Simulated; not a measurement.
Runs of the program on SnS2 (Berndtite-2T). The structure is trigonal, space group P-3m1 (No. 164). Conventional cell: a = 3.639 Å, b = 3.639 Å, c = 5.868 Å, α = 90.00°, β = 90.00°, γ = 120.00°. Sn (site symmetry -3m) is surrounded by 6 S at 2.56 Å. Around S (site symmetry 3m) lie 3 Sn at 2.56 Å.

```csv
task,level,potentials or basis,spin,cell,k mesh,cutoff (eV),smearing,driver,conventional,broadening,other keys,gap on the mesh (eV),pressure (GPa),moment (μB),largest force (eV/Å)
projected density of states,exchange-only PBE+d4,SPMS NC,"collinear, ferromagnetic start","atoms moved at random, drawn with an rms of 0.1 Å",7 × 7 × 4,544,fermi-dirac 0.15 eV,chain,-,-,scf.eigensolver.kind = davidson; hamiltonian.dispersion = d4; …,1.43,14.2,0.00,1.87
single point,PBEsol+D3(BJ),built-in PAW,off,cell strained at random at fixed volume,6 × 7 × 4,420,gaussian 0.1 eV,calculator,-,-,-,1.25,-0.8,-,0.21
Wannier functions,PBEsol+D3(BJ),SPMS NC,off,as given,8 × 8 × 5,544,tetrahedron,chain,-,-,-,1.35,-,-,-
single point,PBEsol+D3(BJ),built-in PAW,off,cell strained at random at fixed volume,6 × 7 × 4,420,gaussian 0.1 eV,-,-,-,-,1.25,-0.8,-,0.21
relaxation of the atoms,revPBE+D3(BJ)+ATM,PseudoDojo standard,off,"atoms relaxed from: atoms moved at random, drawn with an rms of 0.1 Å",7 × 7 × 4,980,tetrahedron,chain,-,-,scf.occupations.width = left out; …,1.50,-0.3,-,-
single point,r2SCAN,built-in PAW accurate,"non-collinear, ferromagnetic start",as given,8 × 8 × 5,770,methfessel-paxton 0.01 eV,chain,yes,-,-,(b),2.1,0.00,(a)
optical spectrum,PBE+D3(BJ),built-in PAW,off,as given,8 × 8 × 5,420,cold 0.01 eV,chain,-,0.2 eV,-,1.46,-,-,-
```

Problem. Fill in the values left out.

Solution. (a) 0.02; (b) 1.78.

Caveats: odd divisions of the mesh miss points on the zone boundary, where band edges often lie, so the gap on the mesh can be too wide; spin-orbit coupling is left out, which moves the levels of the heavy elements; the potentials were made for another functional, which shifts forces and pressure (some runs); the starting moments weren't kept (some runs); the dispersion damping was fitted for another functional or another form of the correction (some runs); some levels weren't fully converged (some runs); the PAW data sets come from PBE, with cores solved anew for the run's functional, which leaves a small shift of forces and pressure (some runs).

A k mesh can miss the band edges, and the runs leave out spin-orbit coupling on Sn.

The runs don't all hold the same shells in valence.

Timing: 7 timed runs behind this (inputs of 3 atoms) took 2.2 to 81 s of wall time each (median 30 s), on 2 threads of Arm Neoverse V2. For example: PBEsol+D3(BJ) single point (2 runs), 2.2 to 3.1 s each; r2SCAN single point, 79 s. The times give a sense of scale, and aren't a controlled comparison. The hosts were shared, so the times are rough. The program was a development build.
